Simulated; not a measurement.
A first try at a check of PAW against all-electron LAPW of Cu, space group P6_3/mmc, using the DFT code, driven from Python.

Script `paw_lapw_cu.py`:
```python
import dft as az
import numpy as np


def count_gap(report):
    # lowest empty less highest filled band, counting bands; zero where they overlap
    return max(report.get("gap_by_band_count_ev") or 0.0, 0.0)

cu = (
    az.Lattice.from_parameters(2.530764, 2.530764, 8.261815, alpha=90, beta=90, gamma=120)
    .space_group(194)
    .atom("Cu", (0.0, 0.0, 0.0))
    .atom("Cu", (1 / 3, 2 / 3, 0.25))
)

calc = (
    cu.calculation()
    .occupations("smearing")
    .kpoints(mesh=(11, 11, 3))
    .functional("PBEsol")
    .stress()
    .forces()
    .band_table()
)
variants = {
    "PAW": calc.pseudopotentials("paw"),
    "LAPW": calc.pseudopotentials("all_electron", lapw=True),
}
rows = []
for label, variant in variants.items():
    summary = variant.run(threads=1, backend="cpu").report
    levels = np.array(summary["eigenvalues_ev"][0]) - summary["fermi_energy_ev"]
    print(label, "levels at the first k-point near E_F:", np.round(levels[np.abs(levels) < 5], 3))
    rows.append((label, summary["n_electrons"], np.trace(summary["stress_gpa"]) / 3, float(np.abs(summary["forces_ev_ang"]).max()), count_gap(summary)))
print("     treatment  electrons in bands           P GPa  max force component eV/A  gap by band count eV")
for row in rows:
    print(f"{str(row[0]):>14s}  {row[1]:18.1f}  {row[2]:14.3f}  {row[3]:24.4f}  {row[4]:20.3f}")
```

Output of `python paw_lapw_cu.py`:
```text
Traceback (most recent call last):
  File "paw_lapw_cu.py", line 18, in <module>
    .occupations("smearing")
     ~~~~~~~~~~~^^^^^^^^^^^^
  ...
dft.errors.InputError: .occupations('smearing'): not one of fermi_dirac, gaussian, methfessel_paxton, cold, fixed, tetrahedron, tetrahedron_uncorrected, explicit  [scf.occupations.method]
```
(Library frames cut from the traceback.)

What is wrong, and how is it mended?

The fault: the smearing's name isn't one that the program knows. The correction:

```diff
--- before
+++ after
@@ -17,3 +17,3 @@
     cu.calculation()
-    .occupations("smearing")
+    .occupations("fermi_dirac")
     .kpoints(mesh=(11, 11, 3))
```

The mended script runs so:

```console
$ python paw_lapw_cu.py
DeckWarning: basis.ecutwfc = 420 eV, auto-derived from the records' recommended cutoffs: set by Cu (normal level)
PAW levels at the first k-point near E_F: [-3.446 -3.436 -3.202 -3.202 -3.187 -3.187 -3.171 -3.006 -3.006 -2.965
 -2.965 -2.452 -2.452 -2.2   -2.2   -2.023 -2.023 -1.724 -1.724 -1.235
  3.827]
LAPW levels at the first k-point near E_F: [-3.445 -3.435 -3.2   -3.2   -3.185 -3.185 -3.169 -3.004 -3.004 -2.964
 -2.964 -2.451 -2.451 -2.199 -2.199 -2.022 -2.022 -1.723 -1.723 -1.233
  3.826]
     treatment  electrons in bands           P GPa  max force component eV/A  gap by band count eV
           PAW                76.0          -2.126                    0.0000                 0.000
          LAPW                76.0          -2.133                    0.0000                 0.000
```
(Warnings from the package without file and line.)

What to keep in mind:
- For a metal this k-point mesh is coarse: on a finer one energies can move by several to tens of meV an atom and pressures by half a GPa or more, differences at one mesh by less.
- A gap by band count of zero or less means overlapping bands, a metal.
- This isn't the structure that Cu takes at ambient conditions.
- Levels are Kohn-Sham eigenvalues on this mesh.
- Pressure is positive in compression; the treatments may keep other shells as core, so totals and counts of electrons can differ.
- Wall time of the script: 37 s on 1 thread of Arm Neoverse V2 (shared host), peak memory 0.67 GiB.
